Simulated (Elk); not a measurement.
## Se in Elk: the effect of functional

The system is Se.

```xyz
3
Lattice="4.3662 0.0000 0.0000 -2.1831 3.7812 0.0000 0.0000 0.0000 4.9536" Properties=species:S:1:pos:R:3 pbc="T T T"
Se    1.6910    2.9289    0.0000
Se   -0.4921    0.8523    3.3024
Se    0.9841    0.0000    1.6512
```

Alike in all runs:

* Program: Elk 11.2.3 (patched build)
* Task: band structure
* Potentials or basis: APW+lo
* rgkmax: 8
* k mesh: 7 × 7 × 6
* Occupations: fermi-dirac, width 0.05 eV
* Spin: no spin polarisation

Problem. One run gave: gap on the mesh 1.60 eV. Which functional did it use?
A. PBEsol
B. LDA
C. TB-mBJ

Solution. C.

```tsv
functional	gap on the mesh (eV)
PBEsol	1.14
LDA	1.09
TB-mBJ	1.60
```

Caveats: the mesh misses the band edges, which the band path finds closer together; some core charge leaks from the spheres; this is a model potential without an energy functional, so only levels have meaning (some runs).

Runs at the PBE level aren't shown here.

Wall times with 3 atoms in the input: PBEsol band structure, 49 s; LDA band structure, 50 s; TB-mBJ band structure, 3.2 min. They ran on 8 threads of Arm Neoverse V2. Launch command: `OMP_NUM_THREADS=8 elk`. Each time covers all that its run computed. The hosts were shared with other jobs, which can slow a run.
